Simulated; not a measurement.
# KBiS2: reading a single point

```xyz
4
Lattice="2.0877 3.6160 0.0000 -2.0877 3.6160 0.0000 0.0000 -2.4107 7.4466" Properties=species:S:1:pos:R:3 pbc="T T T"
Bi    0.0000    0.0000    0.0000
K     0.0000    2.4107    3.7233
S     0.0000    4.8214    1.5875
S     0.0000    0.0000    5.8591
```

Level: PBE, no spin polarisation; 420 eV; 7×7×7 Γ-centred mesh; fermi-dirac occupations (width 0.1 eV); the program, fixed geometry.

**Question.** Which orbitals make up the band edges?

**Answer.** Within 0.7 eV of the edges, the states project mainly on S p (89 %) below the gap and on Bi p (67 %), S s (14 %) and S p (13 %) above it.

**Question.** Metal or insulator? Give the gap.

**Answer.** The gap is 1.44 eV, indirect (the least direct gap found is 1.74 eV).

**Question.** Is the cell too large or too small?

**Answer.** The pressure is -0.5 GPa (compression positive), so with the atoms held at these fractions the cell would first shrink.

**Question.** What do density and ELF say about some of the short contacts?

**Answer.** Bi–S at 2.89 Å: least valence density 0.28 e/Å³ and ELF 0.35 there. K–S at 3.22 Å: least valence density 0.08 e/Å³ and ELF 0.06 there, a closed-shell (ionic or weak) contact. Both are smooth PAW fields, read partly inside the augmentation spheres.

**Question.** How is the charge shared?

**Answer.** Bader charges in e: K +0.80, Bi +1.30, S -1.05. In the mean Bi gives up most and S takes most.

Origin: a database entry at a rescaled volume. Caveats: no spin-orbit coupling, which can shift this gap by tenths of an eV.

The run behind this (4 atoms in its input) took 39 s of wall time on one thread (processor not recorded). The program was a development build.
